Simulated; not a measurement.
**How fast does F move in BaZrO$_{3}$?**

Computed with DFT PBE, scalar-relativistic, plane waves, PAW. Settings: 420 eV cutoff, 2×2×2 k-mesh, shifted by half a step, Gaussian smearing of 0.02 eV, no spin polarisation.

Host crystal, relaxed:

```
Ba Zr O
1.0
     4.22681    0.00000    0.00000
     0.00000    4.22681    0.00000
     0.00000    0.00000    4.22681
Ba Zr O
1 1 3
Cartesian
  0.0000 0.0000 0.0000
  2.1134 2.1134 2.1134
  2.1134 0.0000 2.1134
  2.1134 2.1134 0.0000
  0.0000 2.1134 2.1134
```

In a supercell of 20 host sites with charge -1, interstitial F hops to an equivalent place, moving 1.08 Å. Climbing-image nudged elastic band at fixed cell; the order of the saddle wasn't checked, and the small cell leaves errors of about a tenth of an eV. Both ends share most of their nearest neighbours, so the atom only shifts within one site or cage, and diffusion needs further steps that weren't computed.

Spin-orbit coupling is left out, which matters for the bands and energies of heavy elements.

| image | path (Å) | E − E(0) (eV) |
| --- | --- | --- |
| 0 | 0.00 | 0.000 |
| 1 | 0.27 | 0.040 |
| 2 | 0.55 | 0.095 |
| 3 | 0.82 | 0.115 |
| 4 | 1.09 | 0.095 |
| 5 | 1.37 | 0.040 |
| 6 | 1.64 | 0.000 |

**Question.** What are the barriers forward and back, and what attempt frequency does the shape suggest?

**Answer.** Forward 0.12 eV, back 0.12 eV, the ends being level. For a sinusoidal profile E_b sin²(πx/l), with the F atom alone moving, ν = (1/l)√(E_b/2m) = 5.0×10¹² s⁻¹, within an order of magnitude of the customary 10¹³ s⁻¹; a true prefactor needs the vibrations at the minimum and at the saddle.

**Question.** With ν = 10¹³ s⁻¹, give the forward jump rate along this one path, the wait 1/k for that jump, the diffusivity D ≈ l²k and the distance √(Dt) covered in an hour at 300, 600 and 1000 K, taking the host as solid throughout.

**Answer.** k = ν exp(−E_b/k_BT):
```tsv
T (K)	k (1/s)	wait (s)	D (cm²/s)	√(Dt) in 1 h (nm)
300	1.2×10¹¹	8.7×10⁻¹²	1.3×10⁻⁵	2.2×10⁶
600	1.1×10¹²	9.3×10⁻¹³	1.2×10⁻⁴	6.7×10⁶
1000	2.6×10¹²	3.8×10⁻¹³	3.0×10⁻⁴	1.0×10⁷
```

D = l²k holds for six equivalent jumps in three dimensions (z l²k/6) and is a scale otherwise. Long-range transport needs a connected net of such jumps, and traps slow it. D is that of an interstitial already there. An error of 0.1 eV in the barrier changes k by a factor of 48 at 300 K and 3.2 at 1000 K.

Cost: 1 run of about 13 core-minutes, on Arm Neoverse V1 (shared hosts).